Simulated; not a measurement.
## Calculated gradients around a point defect for CdS with Ag replacing Cd

Defect: Ag replacing Cd, cell charge -1, 54 atoms; a supercell of CdS (zinc blende type, F-43m) built from an entry of the Crystallography Open Database (COD), with all atoms left at the host's positions.

```cif
data_Cd26AgS27
_symmetry_space_group_name_H-M 'F-43m'
_symmetry_Int_Tables_number 216
_cell_length_a 17.4990
_cell_length_b 17.4990
_cell_length_c 17.4990
_cell_angle_alpha 90.000
_cell_angle_beta 90.000
_cell_angle_gamma 90.000
loop_
_atom_site_label
_atom_site_type_symbol
_atom_site_symmetry_multiplicity
_atom_site_Wyckoff_symbol
_atom_site_fract_x
_atom_site_fract_y
_atom_site_fract_z
Ag Ag 4 a 0.0000 0.0000 0.0000
Cd2 Cd 48 h 0.1667 0.0000 0.1667
Cd5 Cd 16 e 0.3333 0.8333 0.1667
Cd9 Cd 16 e 0.6667 0.6667 0.3333
Cd15 Cd 24 f 0.5000 0.6667 0.5000
S28 S 16 e 0.0833 0.9167 0.0833
S29 S 24 g 0.2500 0.9167 0.2500
S33 S 48 h 0.5833 0.7500 0.4167
S41 S 16 e 0.4167 0.5833 0.4167
S54 S 4 c 0.7500 0.2500 0.7500
```

One atom of each set is listed; the run and its k-mesh use a cell of 54 atoms with edges of 12.37, 12.37, 12.37 Å.

All values are calculated (DFT, PBE, plane waves and PAW, scalar-relativistic, 420 eV cutoff, Γ-centred 2×2×2 k-points, Fermi–Dirac smearing 0.01 eV, cell charge -1), not measured.

C_Q = eQV_zz/h, which is 24.18 MHz for Q = 1 b and V_zz = 10²¹ V/m²; η = (V_xx − V_yy)/V_zz.

Moments used: Q(33S) = -69.40 mb. A dash for C_Q marks nuclei without such a moment.

(1) What gradients do the nuclei at and around the defect feel?

Results:

(1) The run is not spin-polarised.

```tsv
site	atoms alike	distance (Å)	to the next image (Å)	V_zz (10²¹ V/m²)	η	C_Q (MHz)
Ag	1	0.00	12.37	0.00	–	–
S28	4	2.53	10.41	-3.55	0.00	5.95
Cd2	12	4.12	8.25	-1.59	0.43	–
S33	12	4.84	8.63	0.50	0.10	-0.840
Cd15	6	5.83	9.22	-0.27	0.71	–
S29	6	6.36	6.36	-0.94	0.31	1.57
Cd5	4	7.14	7.14	0.42	0.00	–
S54	1	7.58	7.58	0.00	–	0
```

The nearest sites are listed, then the nearest (where missing) and the farthest of each element: 8 of 10 sites, with |V_zz| up to 0.32 on the others.

In the pure host every site is cubic and has no gradient, so all of these come from the defect and its images.

The impurity has 4 S at 2.53 Å.

The defect repeats with the cell of 54 atoms, so it feels its images. S29, Cd5 and S54 lie about as near to a second image as to the first, so V_zz and η there (zeros too) aren't those beside a lone defect. A uniform background compensates the cell's charge. Without spin–orbit coupling (the program notes it for Ag and Cd) the gradients can shift by some per cent, and by up to a factor of two as the program warns. With a gap of 0.6 eV on this mesh, small gradients can still move by 0.1 × 10²¹ V/m² or more as the k-mesh gets denser. The neighbours have not yet relaxed around the defect (largest force 0.34 eV/Å), and relaxing can change the values around it severalfold.

A run of the calculation behind this (54 atoms in its input) took 54 s on 4 threads of Arm Neoverse V2, with a peak memory of 6.5 GiB. Command: `dft run input.yaml --threads 4 --pin off --max-ram 8192MiB --backend cpu --events-out ev --progress --plain --runs-dir out`. The machine was shared with other jobs. The program was a development build.
